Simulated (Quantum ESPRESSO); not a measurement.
The system is SnAu (Yuanjiangite).

```
Au Sn
1.0
     4.31400    0.00000    0.00000
    -2.15700    3.73603    0.00000
     0.00000    0.00000    5.51200
Au Sn
2 2
Cartesian
  0.0000 0.0000 2.7560
  0.0000 0.0000 0.0000
  2.1570 1.2453 4.1340
  0.0000 2.4907 1.3780
```

Base run:

* Program: Quantum ESPRESSO 7.5
* Functional: AM05
* Potentials or basis: PseudoDojo 0.4.1 SR PBE standard
* Cutoff: 1034 eV
* Density cutoff: 4136 eV
* k mesh: 7 × 7 × 5
* Occupations: fermi-dirac, width 0.05 eV
* Spin: no spin polarisation

Its results: band gap on the k mesh none (metal or under the smearing width); pressure 1.7 GPa.

Task: The run is repeated on the same cell with these changes: functional from AM05 to PW91. What comes out?

Result: Band gap on the k mesh none (metal or under the smearing width); pressure 6.9 GPa.

PW91 binds less tightly than AM05, so the same cell stands under more pressure.

Caveats: the potentials were made for another functional, which shifts forces and pressure; spin-orbit coupling is left out, which moves the levels of the heavy elements; some levels on the path didn't converge (some runs).

Wall-clock times with 4 atoms in the input: PW91 band structure, 4.9 min; AM05 band structure, 5.4 min. They ran on one thread of Arm Neoverse V1. The times give a sense of scale, and aren't a controlled comparison. The hosts were shared with other jobs, which can slow a run.
